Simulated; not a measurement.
CdSe with Na replacing Cd: Gradients around a point defect

Defect: Na replacing Cd, cell charge -1, 48 atoms; a supercell of CdSe (wurtzite type, P6_3mc) built from a COD entry, with the ions relaxed around the defect (PBE).

```
Na Cd Se
1.0
    12.90000    0.00000    0.00000
    -4.30000    7.44782    0.00000
     0.00000    0.00000   14.04000
Na Cd Se
1 23 24
Direct
  0.10508 0.33084 0.00771
  0.11134 0.33388 0.50210
  0.11911 0.83901 0.99763
  0.10982 0.83187 0.50334
  0.43778 0.32536 0.00023
  0.44575 0.33403 0.50264
  0.44277 0.83610 0.99903
  0.44683 0.83531 0.50307
  0.77944 0.33156 0.00077
  0.77800 0.33590 0.50212
  0.77526 0.83358 0.00041
  0.77679 0.82972 0.50253
  0.22122 0.16610 0.25437
  0.22255 0.16528 0.75402
  0.22185 0.66568 0.25403
  0.22315 0.66910 0.75421
  0.55645 0.16731 0.24987
  0.55621 0.16767 0.75333
  0.55506 0.66625 0.24926
  0.55605 0.66663 0.75478
  0.89128 0.16770 0.25473
  0.88790 0.16591 0.75194
  0.89119 0.66857 0.24789
  0.88902 0.66667 0.75674
  0.11203 0.33386 0.19883
  0.11169 0.33413 0.68981
  0.11389 0.83508 0.18793
  0.10949 0.83191 0.69002
  0.44345 0.33172 0.18934
  0.44511 0.33416 0.68973
  0.44403 0.83380 0.18852
  0.44611 0.83436 0.69017
  0.77919 0.33258 0.18968
  0.77806 0.33590 0.68932
  0.77807 0.83476 0.18945
  0.77746 0.83059 0.68979
  0.22301 0.16568 0.44255
  0.22037 0.16771 0.93837
  0.22409 0.66952 0.44234
  0.22403 0.66711 0.93861
  0.55624 0.16741 0.43836
  0.55743 0.17135 0.94051
  0.55533 0.66618 0.43793
  0.55208 0.66195 0.94193
  0.88720 0.16470 0.44296
  0.88165 0.15959 0.93646
  0.88938 0.66729 0.43678
  0.89069 0.66862 0.94384
```

Atoms are numbered from 1 in the order listed; like atoms form one site, named after its first atom.

The defect sits at fractional position (0.1051, 0.3308, 0.0077).

All values are calculated (DFT, PBE, plane waves and PAW, scalar-relativistic, 420 eV cutoff, Γ-centred 2×3×2 k-points, Fermi–Dirac smearing 0.01 eV, cell charge -1), not measured.

V_zz is the principal component of the electric field gradient with the largest magnitude, η = (V_xx − V_yy)/V_zz and C_Q = eQV_zz/h.

Moments used: Q(23Na) = 104.0 mb. A dash for C_Q marks nuclei without such a moment.

The last gradient column comes from a run on the pure host: its own cell of 4 atoms at the same lattice, PBE, 9×9×5 k-points, ions relaxed with PBE. Small differences can come from the two k-meshes.

Task: List the sites by distance from the defect with their parameters.

Result: The run is not spin-polarised.

```json
{"site": "Na", "atoms alike": "1", "distance (Å)": "0.00", "V_zz (10²¹ V/m²)": "0.19", "η": "0.93", "C_Q (MHz)": "0.485", "V_zz (η) in the pure host": "Cd 0.079 (0.00)"}
{"site": "Se25", "atoms alike": "1", "distance (Å)": "2.68", "V_zz (10²¹ V/m²)": "-17.79", "η": "0.02", "C_Q (MHz)": "–", "V_zz (η) in the pure host": "0.29 (0.00)"}
{"site": "Se38", "atoms alike": "1", "distance (Å)": "2.69", "V_zz (10²¹ V/m²)": "-16.24", "η": "0.15", "C_Q (MHz)": "–", "V_zz (η) in the pure host": "0.29 (0.00)"}
{"site": "Se40", "atoms alike": "1", "distance (Å)": "2.69", "V_zz (10²¹ V/m²)": "-16.58", "η": "0.11", "C_Q (MHz)": "–", "V_zz (η) in the pure host": "0.29 (0.00)"}
{"site": "Se46", "atoms alike": "1", "distance (Å)": "2.69", "V_zz (10²¹ V/m²)": "-18.22", "η": "0.05", "C_Q (MHz)": "–", "V_zz (η) in the pure host": "0.29 (0.00)"}
{"site": "Cd9", "atoms alike": "1", "distance (Å)": "4.21", "V_zz (10²¹ V/m²)": "-2.93", "η": "0.65", "C_Q (MHz)": "–", "V_zz (η) in the pure host": "0.079 (0.00)"}
{"site": "Cd21", "atoms alike": "1", "distance (Å)": "4.21", "V_zz (10²¹ V/m²)": "-2.80", "η": "0.36", "C_Q (MHz)": "–", "V_zz (η) in the pure host": "0.079 (0.00)"}
{"site": "Cd15", "atoms alike": "1", "distance (Å)": "4.26", "V_zz (10²¹ V/m²)": "-2.61", "η": "0.34", "C_Q (MHz)": "–", "V_zz (η) in the pure host": "0.079 (0.00)"}
{"site": "Cd11", "atoms alike": "1", "distance (Å)": "4.27", "V_zz (10²¹ V/m²)": "-2.61", "η": "1.00", "C_Q (MHz)": "–", "V_zz (η) in the pure host": "0.079 (0.00)"}
{"site": "Cd8", "atoms alike": "1", "distance (Å)": "8.22", "V_zz (10²¹ V/m²)": "-0.43", "η": "0.44", "C_Q (MHz)": "–", "V_zz (η) in the pure host": "0.079 (0.00)"}
{"site": "Se41", "atoms alike": "1", "distance (Å)": "8.87", "V_zz (10²¹ V/m²)": "-0.41", "η": "0.17", "C_Q (MHz)": "–", "V_zz (η) in the pure host": "0.29 (0.00)"}
```

The nearest sites are listed, then the nearest (where missing) and the farthest of each element: 11 of 48 sites, with |V_zz| up to 4.90 on the others.

Against the pure host, among the host's own atoms, the gradient tensor moves most on Se46 at 2.69 Å, by 18.13 along its most changed direction (V_zz from 0.29 to -18.22, now along another axis); on Se41, the farthest listed (8.87 Å), it moves by 0.38. On Se38, Se40, Se46, Cd9, Cd21, Cd15, Cd11 and Se41 the largest value lies along another axis than in the host, so the two V_zz can't be compared directly. On Se25 and Cd8 the defect's part outweighs the host's, and V_zz turns sign along the same axis.

The impurity has 4 Se at 2.68–2.69 Å.

The defect repeats with the cell of 48 atoms, so it feels its images. Cd8 and Se41 lie about as near to a second image as to the first, so V_zz and η there (zeros too) aren't those beside a lone defect. The shape of the repeated cell lowers the symmetry of the defect's site from 3m to 1, so η and the spread among like neighbours partly reflect the cell. A uniform background compensates the cell's charge. Without spin–orbit coupling (the program notes it for Cd) the gradients can shift by some per cent, and by up to a factor of two as the program warns. With a gap of 0.7 eV on this mesh, small gradients can still move by 0.1 × 10²¹ V/m² or more as the k-mesh gets denser. Where η is near 1 the sign of V_zz means little.

Of two timed runs behind this (inputs of 4 to 48 atoms), the shorter took 80 s of wall time and the longer 16 min, on 1 to 4 threads of Arm Neoverse N1 or Arm Neoverse V1. Launch command of the longer: `dft run input.yaml --threads 4 --pin off --max-ram 10240MiB --backend cpu --events-out ev --progress --plain --runs-dir out`. The machines were shared with other jobs. The program was a development build.
